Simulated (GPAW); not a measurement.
# PbO (Litharge) (P4/nmm) in GPAW: convergence with response cutoff (eV)

Aim: find how far response cutoff (eV) must go before the results for PbO (Litharge) settle, at LDA. This setting moves, with any that are tied to it; all else stays.

All numbers are computed with GPAW 26.7.0; they aren't measurements. Logs are shortened: lines on timing, memory, paths and dates and some standing lists are left out, and cuts for length are marked. The log counts tension as positive stress, the text compression.

## 1. Starting point

Symmetry: P4/nmm, No. 129, tetragonal system. The conventional cell has a = 3.990 Å, b = 3.990 Å, c = 5.010 Å, α = 90.00°, β = 90.00°, γ = 90.00°. Pb (site symmetry 4mm) is surrounded by 4 O at 2.33 Å. O (site symmetry -4m2) has 4 Pb at 2.33 Å as nearest neighbours.

## 2. With response cutoff (eV) 10

run.py reads:

```python
import numpy as np
from ase.dft.bandgap import bandgap
from ase.io import read, write
from gpaw import GPAW, PW
from gpaw.response.df import DielectricFunction

atoms = read('PbO.cif')

calc = GPAW(mode=PW(600),
            xc='LDA',
            kpts={'size': (6, 6, 5), 'gamma': True},
            occupations={'name': 'fermi-dirac', 'width': 0.001},
            nbands=33,
            convergence={'density': 1e-06},
            maxiter=150,
            txt='gpaw.txt')
atoms.calc = calc
energy = atoms.get_potential_energy()
calc.write('gs.gpw')
write('result.traj', atoms)
print(f'Energy: {energy:.6f} eV')
print('Fermi level:', round(calc.get_fermi_level(), 4), 'eV')
print(f'Gap: {bandgap(calc)[0]:.4f} eV, direct: {bandgap(calc, direct=True)[0]:.4f} eV')

for size in [(4, 4, 3)]:
    name = 'x'.join(str(n) for n in size)
    dense = calc.fixed_density(kpts={'size': size, 'gamma': True},
                               nbands=74, convergence={'bands': 68, 'eigenstates': 1e-7},
                               update_fermi_level=True, txt=f'dense-{name}.txt')
    dense.write(f'{name}.gpw', mode='all')
    df = DielectricFunction(f'{name}.gpw', frequencies=np.array([0.0]), hilbert=False, eta=0.001,
                            ecut=10, nbands=68, intraband=False, txt=f'df-{name}.txt')
    for xc in ['RPA']:
        for direction in ['x', 'y', 'z', [0, 1, 1], [1, 0, 1], [1, 1, 0]]:
            e0, e = df.get_macroscopic_dielectric_constant(xc=xc, direction=direction)
            print(f'{name} {xc} {direction}: {e0:.4f} without, {e:.4f} with local fields')
```

PbO.cif reads:

```cif
data_PbO
_cell_length_a 3.99000000
_cell_length_b 3.99000000
_cell_length_c 5.01000000
_cell_angle_alpha 90.00000000
_cell_angle_beta 90.00000000
_cell_angle_gamma 90.00000000
_space_group_name_H-M_alt 'P1'
_space_group_name_Hall 'P 1'
_space_group_IT_number 1
loop_
_space_group_symop_operation_xyz
'x,y,z'
loop_
_atom_site_label
_atom_site_type_symbol
_atom_site_symmetry_multiplicity
_atom_site_Wyckoff_symbol
_atom_site_fract_x
_atom_site_fract_y
_atom_site_fract_z
_atom_site_occupancy
Pb1 Pb 1 a 0.5000000000 0.0000000000 0.7600000000 1
Pb2 Pb 1 a 0.0000000000 0.5000000000 0.2400000000 1
O1 O 1 a 0.5000000000 0.5000000000 0.0000000000 1
O2 O 1 a 0.0000000000 0.0000000000 0.0000000000 1
```

Potentials or basis: the program's PAW data sets (release 1.2.1) made for this functional, pw.

Run with:

```console
$ OMP_NUM_THREADS=1 python run.py
```

Wall time 2.8 min (1 thread of Arm Neoverse V1, shared host); peak memory 0.41 GiB.

What came out:

```
Free energy                             : -25.2316 eV
Band gap on the k mesh                  : 1.10 eV, indirect (least direct gap 2.07 eV)
Electronic dielectric tensor (diagonal) : 7.81, 7.81, 6.50
```

## 3. With response cutoff (eV) 20

Edit run.py of step 2 so:

```diff
@@ -31,3 +31,3 @@
     df = DielectricFunction(f'{name}.gpw', frequencies=np.array([0.0]), hilbert=False, eta=0.001,
-                            ecut=10, nbands=68, intraband=False, txt=f'df-{name}.txt')
+                            ecut=20, nbands=68, intraband=False, txt=f'df-{name}.txt')
     for xc in ['RPA']:
```

PbO.cif is that of step 2.

Potentials or basis: the program's PAW data sets (release 1.2.1) made for this functional, pw.

Run with:

```console
$ OMP_NUM_THREADS=1 python run.py
```

Run time: 2.7 min. Hardware: 1 thread of Arm Neoverse V1, shared host; peak memory 0.41 GiB.

What came out:

```
Free energy                             : -25.2316 eV
Band gap on the k mesh                  : 1.10 eV, indirect (least direct gap 2.07 eV)
Electronic dielectric tensor (diagonal) : 7.36, 7.36, 6.12
```

## 4. With response cutoff (eV) 30

Edit run.py of step 3 so:

```diff
@@ -31,3 +31,3 @@
     df = DielectricFunction(f'{name}.gpw', frequencies=np.array([0.0]), hilbert=False, eta=0.001,
-                            ecut=20, nbands=68, intraband=False, txt=f'df-{name}.txt')
+                            ecut=30, nbands=68, intraband=False, txt=f'df-{name}.txt')
     for xc in ['RPA']:
```

PbO.cif is that of step 3.

Run with:

```console
$ OMP_NUM_THREADS=1 python run.py
```

Run time: 2.8 min. Hardware: 1 thread of Arm Neoverse V1, shared host; peak memory 0.41 GiB.

It converged, with:

```yaml
Free_energy: -25.2316 eV
Band_gap_on_the_k_mesh: 1.10 eV, indirect (least direct gap 2.07 eV)
Electronic_dielectric_tensor_diagonal: 7.15, 7.15, 6.05
```

## 5. With response cutoff (eV) 50

Edit run.py of step 4 so:

```diff
@@ -31,3 +31,3 @@
     df = DielectricFunction(f'{name}.gpw', frequencies=np.array([0.0]), hilbert=False, eta=0.001,
-                            ecut=30, nbands=68, intraband=False, txt=f'df-{name}.txt')
+                            ecut=50, nbands=68, intraband=False, txt=f'df-{name}.txt')
     for xc in ['RPA']:
```

PbO.cif is that of step 4.

Run with:

```console
$ OMP_NUM_THREADS=1 python run.py
```

Run time: 2.7 min. Hardware: 1 thread of Arm Neoverse V1, shared host; peak memory 0.42 GiB.

Results (log left out):

| Property | Result |
| --- | --- |
| Free energy | -25.2316 eV |
| Band gap on the k mesh | 1.10 eV, indirect (least direct gap 2.07 eV) |
| Electronic dielectric tensor (diagonal) | 7.12, 7.12, 6.02 |

## 6. With response cutoff (eV) 80

Edit run.py of step 5 so:

```diff
@@ -31,3 +31,3 @@
     df = DielectricFunction(f'{name}.gpw', frequencies=np.array([0.0]), hilbert=False, eta=0.001,
-                            ecut=50, nbands=68, intraband=False, txt=f'df-{name}.txt')
+                            ecut=80, nbands=68, intraband=False, txt=f'df-{name}.txt')
     for xc in ['RPA']:
```

PbO.cif is that of step 5.

Potentials or basis: the program's PAW data sets (release 1.2.1) made for this functional, pw.

Run with:

```console
$ OMP_NUM_THREADS=1 python run.py
```

Wall time 2.7 min (1 thread of Arm Neoverse V1, shared host); peak memory 0.42 GiB.

Results (log left out):

| Item | Value |
| --- | --- |
| Free energy | -25.2316 eV |
| Band gap on the k mesh | 1.10 eV, indirect (least direct gap 2.07 eV) |
| Electronic dielectric tensor (diagonal) | 7.07, 7.07, 6.00 |

## 7. With response cutoff (eV) 120

Edit run.py of step 6 so:

```diff
@@ -31,3 +31,3 @@
     df = DielectricFunction(f'{name}.gpw', frequencies=np.array([0.0]), hilbert=False, eta=0.001,
-                            ecut=80, nbands=68, intraband=False, txt=f'df-{name}.txt')
+                            ecut=120, nbands=68, intraband=False, txt=f'df-{name}.txt')
     for xc in ['RPA']:
```

PbO.cif is that of step 6.

Run with:

```console
$ OMP_NUM_THREADS=1 python run.py
```

Wall time 2.8 min (1 thread of Arm Neoverse V1, shared host); peak memory 0.43 GiB.

It converged, with:

| Property | Result |
| --- | --- |
| Free energy | -25.2316 eV |
| Band gap on the k mesh | 1.10 eV, indirect (least direct gap 2.07 eV) |
| Electronic dielectric tensor (diagonal) | 6.98, 6.98, 5.95 |

## 8. With response cutoff (eV) 160

Edit run.py of step 7 so:

```diff
@@ -31,3 +31,3 @@
     df = DielectricFunction(f'{name}.gpw', frequencies=np.array([0.0]), hilbert=False, eta=0.001,
-                            ecut=120, nbands=68, intraband=False, txt=f'df-{name}.txt')
+                            ecut=160, nbands=68, intraband=False, txt=f'df-{name}.txt')
     for xc in ['RPA']:
```

PbO.cif is that of step 7.

Potentials or basis: the program's PAW data sets (release 1.2.1) made for this functional, pw.

Run with:

```console
$ OMP_NUM_THREADS=1 python run.py
```

gpaw.txt:

```text
__  _  _
 | _ |_)|_||  |
 |__||  | ||/\| - 26.7.0

Input parameters:
  mode=PW(ecut=600.0),
  convergence={'density': 1e-06},
  kpts=MonkhorstPack(size=(6, 6, 5), gamma=True),
  maxiter=150,
  nbands=33,
  occupations=Occupations(name='fermi-dirac', width=0.001),
  xc=XC(name='LDA')

Diagonalizing LCAO Hamiltonian
Converting LCAO to pw mode
   .---------.
  /|         |
 * |         |
 | |  Pb     |
 | |         |
 | |         |
 |Pb---------.
 |/    O    /
 O---------*

Atoms  # Å, Bohr magnetons
|   | symbol |        x |        y |        z |    initial magnetic moments |
|---|--------|----------|----------|----------|-----------------------------|
| 0 |     Pb | 1.995000 | 0.000000 | 3.807600 | ( 0.0000,  0.0000,  0.0000) |
| 1 |     Pb | 0.000000 | 1.995000 | 1.202400 | ( 0.0000,  0.0000,  0.0000) |
| 2 |      O | 1.995000 | 1.995000 | 0.000000 | ( 0.0000,  0.0000,  0.0000) |
| 3 |      O | 0.000000 | 0.000000 | 0.000000 | ( 0.0000,  0.0000,  0.0000) |

Unit cell  # Å
| periodic |        x |        y |        z |  lengths |    angles |
|----------|----------|----------|----------|----------|-----------|
|      yes | 3.990000 | 0.000000 | 0.000000 | 3.990000 | 90.000000 |
|      yes | 0.000000 | 3.990000 | 0.000000 | 3.990000 | 90.000000 |
|      yes | 0.000000 | 0.000000 | 5.010000 | 5.010000 | 90.000000 |

Number of symmetries: 8
Symmetry operations  # r_c * U_cc + t_c -> r_c
|   | kind |            matrix            |
|---|------|------------------------------|
| 0 |  E   |  1, 0, 0,  0, 1, 0,  0, 0, 1 |
| 1 |  σ   |  1, 0, 0,  0,-1, 0,  0, 0, 1 |
| 2 |  C2  |  0, 1, 0,  1, 0, 0,  0, 0,-1 |
| 3 |  S4  |  0, 1, 0, -1, 0, 0,  0, 0,-1 |
| 4 |  S4  |  0,-1, 0,  1, 0, 0,  0, 0,-1 |
| 5 |  C2  |  0,-1, 0, -1, 0, 0,  0, 0,-1 |
| 6 |  σ   | -1, 0, 0,  0, 1, 0,  0, 0, 1 |
| 7 |  C2  | -1, 0, 0,  0,-1, 0,  0, 0, 1 |

BZ-sampling:
  Number of BZ points: 180
  Number of IBZ points: 30

  Monkhorst-Pack size: [6, 6, 5]
  Monkhorst-Pack shift: [0.08333333333333333, 0.08333333333333333, 0.0]

K-points  # in reciprocal-cell coordinates
|     |                                coordinates |     weight |
|-----|--------------------------------------------|------------|
|   0 | (  0.00000000,   0.00000000,   0.00000000) | 0.00555556 |
|   1 | (  0.00000000,   0.00000000,   0.20000000) | 0.01111111 |
|   2 | (  0.00000000,   0.00000000,   0.40000000) | 0.01111111 |
|   3 | (  0.16666667,   0.00000000,   0.00000000) | 0.02222222 |
|   4 | (  0.16666667,   0.00000000,   0.20000000) | 0.04444444 |
|   5 | (  0.16666667,   0.00000000,   0.40000000) | 0.04444444 |
|   6 | (  0.16666667,   0.16666667,   0.00000000) | 0.02222222 |
|   7 | (  0.16666667,   0.16666667,   0.20000000) | 0.04444444 |
|   8 | (  0.16666667,   0.16666667,   0.40000000) | 0.04444444 |
|   9 | (  0.33333333,   0.00000000,   0.00000000) | 0.02222222 |
| ... |                                            |            |
|  29 | (  0.50000000,   0.50000000,   0.40000000) | 0.01111111 |

Plane wave coefficients: 2692
Cutoff: 600.0 eV

Spin-components: 1 (collinear spins)
Bands:           33
Projectors:      22
Spin-degeneracy: 2
Datatype:        complex128

Parallelization:
  kpt:    1
  domain: 1
  band:   1

Density:
  Valence electrons: 40.0
  Components: 1
  Grid points: [24 24 30]
  Charge: 0.0  # |e|

Potential:
  Grid points: [24 24 30]

species:
  Pb:
    name:    Lead
    Z:       82.0
    valence: 14
    core:    68
    charge:  0.0  # [|e|]
    compensation charges:
      type: gauss
      rc: 0.38  # [Å]
      lmax: 2
    cutoffs:
      filter: 2.36  # [Å]
      core: 2.43  # [Å]
    projectors
    | kind |    occ | energy [eV] | rcut [Å] |
    |------|--------|-------------|----------|
    |   6s |  2.000 |     -12.249 |    1.259 |
    |   6p |  2.000 |      -3.713 |    1.275 |
    |   5d | 10.000 |     -21.326 |    1.217 |
    |    s |        |      14.962 |    1.259 |
    |    p |        |      23.498 |    1.275 |
    |    d |        |       5.885 |    1.217 |

    Using partial waves for Pb as LCAO basis

  O:
    name:    Oxygen
    Z:       8.0
    valence: 6
    core:    2
    charge:  0.0  # [|e|]
    compensation charges:
      type: gauss
      rc: 0.21  # [Å]
      lmax: 2
    cutoffs:
      filter: 1.17  # [Å]
      core: 0.83  # [Å]
    projectors
    | kind |    occ | energy [eV] | rcut [Å] |
    |------|--------|-------------|----------|
    |   2s |  2.000 |     -23.752 |    0.688 |
    |   2p |  4.000 |      -9.195 |    0.598 |
    |    s |        |       3.459 |    0.688 |
    |    p |        |      18.016 |    0.598 |
    |    d |        |       0.000 |    0.619 |

    Using partial waves for O as LCAO basis

Reference energy: -1137997.683398  # eV

eigensolver:
  PPCG
  Converge bands: occupied
  niter=2

density mixing:
  MSR1-Mixer
  Pratt-step length: 0.05
  Maximum mixing coefficient: 0.75
  Old densities: 10
  SVD Regularization: 0.005
  Good broyden scale: 1.0
  Trust region scale: 1.0
  Backstep threshold: 4.0
  History deletion threshold: 6.0
  Fourier metric: weight=20.0, sigma=0.015

occupation numbers:
  Fermi-Dirac:
    width: 0.0010  # eV

poisson solver:
  ecut: 4800.0  # eV

xc functional:
  name: None

convergence criteria:
- Maximum integral of absolute [dens]ity change: 1e-06 electrons / valence electron
- Maximum [total energy] change in last 3 cyles: 0.0005 eV / valence electron
- Maximum integral of absolute [eigenst]ate change: 4e-08 eV^2 / valence electron
maximum number of iterations: 150

SCF iterations
|iter     | |      energy | eigst |  dens |
|---------|-|-------------|-------|-------|
|iter:   1| |  -29.193211 | +0.07 |       |
|iter:   2| |  -27.866099 | -1.29 | -0.98 |
|iter:   3| |  -25.309801 | -0.74 | -1.05 |
|iter:   4| |  -25.255945 | -2.73 | -1.52 |
|iter:   5| |  -25.232044 | -2.85 | -1.73 |
|iter:   6| |  -25.231541 | -3.74 | -2.60 |
|iter:   7| |  -25.231582c| -5.01 | -3.04 |
|iter:   8| |  -25.231570c| -5.47 | -3.61 |
|iter:   9| |  -25.231565c| -6.32 | -3.93 |
|iter:  10| |  -25.231565c| -7.49c| -4.39 |
|iter:  11| |  -25.231565c| -7.71c| -4.70 |
|iter:  12| |  -25.231565c| -8.04c| -5.63 |
|iter:  13| |  -25.231565c| -8.60c| -6.26c|

Converged in 13 steps
Energy contributions relative to reference atoms: (reference = -1137997.683398)

Energy contributions:
  Kinetic:          31.528199
  Coulomb:         -31.524401
  Zero:             -0.008478
  External:          0.000000
  Xc:              -25.226885
  Entropy:          -0.000000
  Spinorbit:         0.000000
  ----------------------------
  Free energy:     -25.231565
  Extrapolated:    -25.231565

dipole moment: (-28.002645, -28.002645, -28.132045)  # |e|*Ang

Fermi level: 5.250
Eigenvalues  # (at kpt = [0.000, 0.000, 0.000])
| band index |      eig [eV] | occ [0-2] |
|------------|---------------|-----------|
|          0 |       -12.815 |     2.000 |
|        ... |               |           |
|         12 |        -1.969 |     2.000 |
|         13 |        -1.488 |     2.000 |
|         14 |         0.974 |     2.000 |
|         15 |         0.974 |     2.000 |
|         16 |         3.541 |     2.000 |
|         17 |         3.600 |     2.000 |
[... 8 lines left out ...]
|         26 |        12.593 |     0.000 |
|         27 |        13.181 |     0.000 |
|        ... |               |           |
|         32 |        21.187 |     0.000 |

Gap: 1.102 eV
Transition (v -> c):
  (s=0, k=0, n=19, [0.00, 0.00, 0.00]) -> (s=0, k=27, n=20, [0.50, 0.50, 0.00])
Direct/indirect transitions are different
Direct gap: 2.069 eV
Transition at: (s=0, k=27, n=19, [0.50, 0.50, 0.00])
# Writing to gs.gpw (mode='')
```

stdout:

```text
Energy: -25.231565 eV
Fermi level: 5.2501 eV
Gap: 1.1016 eV, direct: 2.0694 eV
4x4x3 RPA x: 7.8056 without, 6.9438 with local fields
4x4x3 RPA y: 7.8056 without, 6.9438 with local fields
4x4x3 RPA z: 6.6456 without, 5.9243 with local fields
4x4x3 RPA [0, 1, 1]: 7.2256 without, 6.4341 with local fields
4x4x3 RPA [1, 0, 1]: 7.2256 without, 6.4341 with local fields
4x4x3 RPA [1, 1, 0]: 7.8056 without, 6.9438 with local fields
```

Wall time 2.7 min (1 thread of Arm Neoverse V1, shared host); peak memory 0.44 GiB.

What came out:

| Property | Result |
| --- | --- |
| Free energy | -25.2316 eV |
| Band gap on the k mesh | 1.10 eV, indirect (least direct gap 2.07 eV) |
| Electronic dielectric tensor (diagonal) | 6.94, 6.94, 5.92 |

## 9. Summary

```
response cutoff (eV)  dielectric constant  SCF cycles  CPU time (s)  peak memory (GiB)
                  10                7.371          13           160               0.41
                  20                6.948          13           160               0.41
                  30                6.781          13           170               0.41
                  50                6.752          13           160               0.42
                  80                6.714          13           160               0.42
                 120                6.636          13           160               0.43
                 160                6.604          13           160               0.44
```

Against the tightest run, the dielectric constant stays within 0.05 from 120 on. The tightest run that finished is the yardstick and may itself not be fully converged.

Caveats: the long-wavelength limit can be off by a per cent or two; spin-orbit coupling is left out, which as a rule narrows the gap of such compounds by several tenths of an eV; an odd mesh through Γ misses points on the zone boundary, where band edges often lie.
